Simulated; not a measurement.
Runs of the program on CuPd. Symmetry: Cmmm, No. 65, orthorhombic system. Conventional cell: a = 3.035 Å, b = 4.394 Å, c = 4.188 Å, α = 90.00°, β = 90.00°, γ = 90.00°. Pd (site symmetry mmm) has 4 Cu at 2.59 Å and 4 Pd at 2.67 Å as nearest neighbours. Cu (site symmetry mmm) has 4 Pd at 2.59 Å and 4 Cu at 2.67 Å as nearest neighbours. The cell comes from a database or a generator and needn't be the stable form of this composition.

| potentials or basis | cutoff (eV) | V0 of scaled cells (Å³/atom) | B0 (GPa) |
| --- | --- | --- | --- |
| PseudoDojo stringent | 1415 | (a) | 182 |
| built-in PAW | 420 | 13.23 | 180 |
| built-in PAW earlier set | 700 | 13.23 | 180 |
| JTH PAW | 1350 | 13.20 | 180 |

Alike in all rows: task equation of state; level PBEsol; no spin polarisation; cell as given; k mesh 11 × 11 × 7; smearing fermi-dirac 0.05 eV.

Q: Fill in the values left out.

A: (a) 13.22.

Caveats: the cell was scaled at fixed shape and fractional positions, which overstates the stiffness of a crystal with free parameters, most of all of layers and chains.

Run times: 4 timed runs behind this (PBEsol equation of state; inputs of 2 atoms) took 9.7 to 48 s of wall time each, on 2 threads of Intel Xeon 6975P-C (Granite Rapids). The hosts were shared, so the times are rough. The program was a development build.
